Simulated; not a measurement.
## Calculated with an electronic-structure code: Ba₂CoWO₆, settings compared

Launch command:

```bash
dft run input.yaml --threads 1 --pin off --max-ram 2560MiB --backend cpu --events-out ev --progress --plain --runs-dir out
```

Input:

```yaml
crystal:
  lattice:
    - [0.0, 4.11167, 4.11167]
    - [4.11167, 0.0, 4.11167]
    - [4.11167, 4.11167, 0.0]
  atoms:
    - { symbol: Ba, position: [0.25, 0.25, 0.25] }
    - { symbol: Ba, position: [0.75, 0.75, 0.75] }
    - { symbol: Co, position: [0.0, 0.0, 0.0] }
    - { symbol: O, position: [0.7375, 0.2625, 0.2625] }
    - { symbol: O, position: [0.2625, 0.7375, 0.2625] }
    - { symbol: O, position: [0.2625, 0.7375, 0.7375] }
    - { symbol: O, position: [0.7375, 0.2625, 0.7375] }
    - { symbol: O, position: [0.2625, 0.2625, 0.7375] }
    - { symbol: O, position: [0.7375, 0.7375, 0.2625] }
    - { symbol: W, position: [0.5, 0.5, 0.5] }
  symmetry: { tolerance: 0.0003 }
kpoints:
  mp_grid: { grid: [4, 4, 4], shift: [0, 0, 0] }
magnetization:
  spin_polarized: false
scf:
  occupations: { method: fermi_dirac, width: 0.0152 }
hamiltonian:
  pseudopotentials: { kind: paw }
  xc: pbe
total_charge: 2
basis:
  ecutwfc: 420
output:
  forces: true
  stress: true
  eigenvalues: true
```

Origin of the cell: a database entry, scaled a little.

Output of this run (shortened):

```
SCF iter   1: F=—  HF=-30848.816015 eV  Δρ=3.07e-1  dr2=1.08e2
SCF iter   2: F=—  HF=-30851.363872 eV  Δρ=3.95e-1  dr2=1.96e2  defer=27
SCF iter   3: F=—  HF=-30843.420595 eV  Δρ=1.36e-1  dr2=1.99e1  defer=24
SCF iter   4: F=—  HF=-30842.096762 eV  Δρ=3.11e-2  dr2=9.46e-1  defer=33
SCF iter   5: F=—  HF=-30842.287686 eV  Δρ=6.28e-2  dr2=4.84e0  defer=36  recentre
[… 5 lines left out …]
SCF iter  11: F=—  HF=-30842.142593 eV  Δρ=1.69e-4  dr2=2.85e-5  defer=13
SCF iter  12: F=—  HF=-30842.142533 eV  Δρ=3.02e-4  dr2=1.14e-4  defer=13
SCF iter  13: F=—  HF=-30842.142531 eV  Δρ=4.60e-5  dr2=2.04e-6  defer=13
SCF iter  14: F=—  HF=-30842.142531 eV  Δρ=9.82e-6  dr2=1.06e-7  defer=13
SCF iter  15: F=-30842.142532 eV  HF=-30842.142532 eV  Δρ=1.17e-6  dr2=2.27e-9
SCF 1 converged in 15 iterations: F = -30842.142532 eV  dr2 = 2.27e-9
SCF converged after 15 iterations
Free energy (F): -30842.142532 eV
Harris-Foulkes:  -30842.142532 eV  (|F-HF|=2.17e-9)
Internal energy: -30842.126429 eV  (E = F + TS)
E sigma→0 (E₀):  -30842.134480 eV
Entropy (-TS):   -0.016102 eV (-1.610 meV/atom)
Fermi energy:    9.230905 eV
--- Per-component energies (eV) ---
  E_band       = -620.331101
  E_kinetic    = 2232.757125
  E_local      = -7580.023704  (includes V_loc(G=0)·N_el)
  E_nonlocal   = 844.067467
  E_hartree    = 3002.715520
  E_xc         = -1180.501761
  E_vxc        = -1248.036506  (∫ρ·V_xc dr)
  E_paw        = -21461.813185  (= ΣΔE_a)
  E_vpaw       = -874.542268  (= ΣTr[D̂ρ^β])
  E_aug_tail   = 0.013895  (compensation charges beyond the density's cutoff)
  E_ewald      = -6699.341785
  E_smearing   = -0.016102  (= −TS)
  E_deformation_potential = 40.164475  (in the stress; not in F)
  Σ components = -30842.142532   (vs F -30842.142532, Δ=0.00e0)
--- Forces (eV/Å), atoms counted from 1 ---
  atom   1  Ba    -0.000000     0.000000     0.000000
  atom   2  Ba    -0.000000    -0.000000    -0.000000
[… 3 lines left out …]
  atom   6  O      0.909086    -0.000000     0.000000
  atom   7  O      0.000000     0.909086    -0.000000
  atom   8  O      0.000000     0.000000    -0.909086
  atom   9  O     -0.000000     0.000000     0.909086
  atom  10  W      0.000000    -0.000000    -0.000000
  max |Σ_I F_I| component: 9.99e-16 eV/Å
--- Stress (GPa, compression-positive) ---
        3.125077       0.000000      -0.000000
       -0.000000       3.125077       0.000000
       -0.000000       0.000000       3.125077
  P = ⅓ Tr σ = 3.1251 GPa (31.251 kbar)
```

The same input was run again with these changes:

1. `scf.algorithm` default → density_mixing
2. `scf.mixing.preconditioner` default → ldos; `scf.algorithm` default → density_mixing
3. `total_charge` 2 → 1
4. `scf.mixing` default → { algorithm: anderson, beta: 0.95, ndim: 1, preconditioner: none }; `scf.max_iter` default → 100

| run | end | SCF iterations | P (GPa) | max force component (eV/Å) | moment (μB) | ΔE(σ→0) (meV/atom) |
| --- | --- | --- | --- | --- | --- | --- |
| base | converged | 15 | – | 0.909 | – | 0 |
| 1 | converged | 15 | – | 0.909 | – | 0.00 |
| 2 | converged | 12 | – | 0.909 | – | 0.00 |
| 3 | converged | 11 | – | 0.827 | – | – |
| 4 | converged | 50 | – | 0.909 | – | 0.00 |

Energies are compared only where functional, datasets, charge and starting cell are the same.

Caveats of the base run: charged cell with a uniform background, whose pressure depends on convention; no spin polarisation, so a magnetic state may lie lower; no spin-orbit coupling, though heavy elements are present; the k mesh is coarse if the cell is a metal.

The base run ran for 8.1 s on 1 thread of Arm Neoverse V1, with other jobs on the host, peak memory 0.44 GiB, from the program's own first density.
